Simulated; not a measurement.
Li2S:

```
CELL_PARAMETERS angstrom
0.00000 2.84450 2.84450
2.84450 0.00000 2.84450
2.84450 2.84450 0.00000
ATOMIC_POSITIONS crystal
S 0.00000 0.00000 0.00000
Li 0.75000 0.75000 0.75000
Li 0.25000 0.25000 0.25000
```

Program: an electronic-structure code. Alike in all runs: potentials or basis built-in PAW; no spin polarisation; cell as given; k mesh 8 × 8 × 8. Hardware: 2 threads of Intel(R) Xeon(R) Platinum 8259CL CPU @ 2.50GHz (Skylake/Cascade Lake), on a shared host.

Question: Order these runs on this cell by their wall time, lowest first.
A. task single point; level PBE; cutoff (eV) 420; smearing gaussian 0.024 eV
B. task band structure; level r2SCAN; cutoff (eV) 500; smearing fermi-dirac 0.05 eV; points for each segment of the path 14
C. task Born charges and dielectric tensor; level LDA; cutoff (eV) 420; smearing fixed

Answer: A (0.76 s), B (3.7 s), C (17 s).
